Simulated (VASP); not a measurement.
Input of a VASP 6.6.1 run:

The input INCAR:

```
SYSTEM = CuI
PREC     = Accurate       ! precision mode
ENCUT    = 900            ! plane-wave cutoff, eV
EDIFF    = 1E-8           ! SCF threshold, eV
ISMEAR   = 0              ! smearing method
SIGMA    = 0.02           ! smearing width, eV
LREAL    = .False.        ! projectors in reciprocal space
LASPH    = .True.         ! aspherical terms in the spheres
NELM     = 100            ! most SCF steps
ALGO     = Normal         ! electronic algorithm
ISIF     = 2              ! what is computed and relaxed
LWAVE    = .False.        ! write WAVECAR
LCHARG   = .False.        ! write CHGCAR
GGA      = PE             ! functional
NBANDS   = 26             ! bands
ADDGRID  = .False.
```

KPOINTS

```
Automatic mesh
0
Gamma
  10 10 6
  0 0 0
```

File POSCAR:

```
CuI
1.0
    4.0901961900      0.0000000000      0.0000000000
    0.0000000000      4.0901961900      0.0000000000
    0.0000000000      0.0000000000      6.5514580400
I Cu
2 2
Direct
    0.0121840000      0.4757450000      0.7465020000
    0.5096310000     -0.0232460000      0.2621510000
    0.0134950000     -0.0089700000     -0.0003610000
    0.4915550000      0.5177940000      0.0062190000
```

Potentials or basis: VASP PAW PBE potentials, release 64 (I, Cu).

Launch:

```sh
$ cat potpaw_PBE.64/I/POTCAR potpaw_PBE.64/Cu/POTCAR > POTCAR
$ mpirun -np 1 vasp_std > vasp.out
```

Estimate the largest force.

0.410 eV/Å.

Predict the pressure.

1.6 GPa.

Predict the band gap on the k mesh.

1.67 eV, direct.

Forces on the atoms (eV/Å):
```
I   -0.161  0.048 -0.185
I    0.088  0.330  0.227
Cu  -0.049 -0.082  0.108
Cu   0.122 -0.296 -0.150
```

Caveat: spin-orbit coupling is left out, which moves the levels of the heavy elements. A k mesh can miss the band edges.

Cost: the PBE single point behind this (4 atoms in its input) took 23 min of wall time on one MPI rank of AMD EPYC 9R45 (Zen 5). The host was shared with other jobs, which can slow a run.
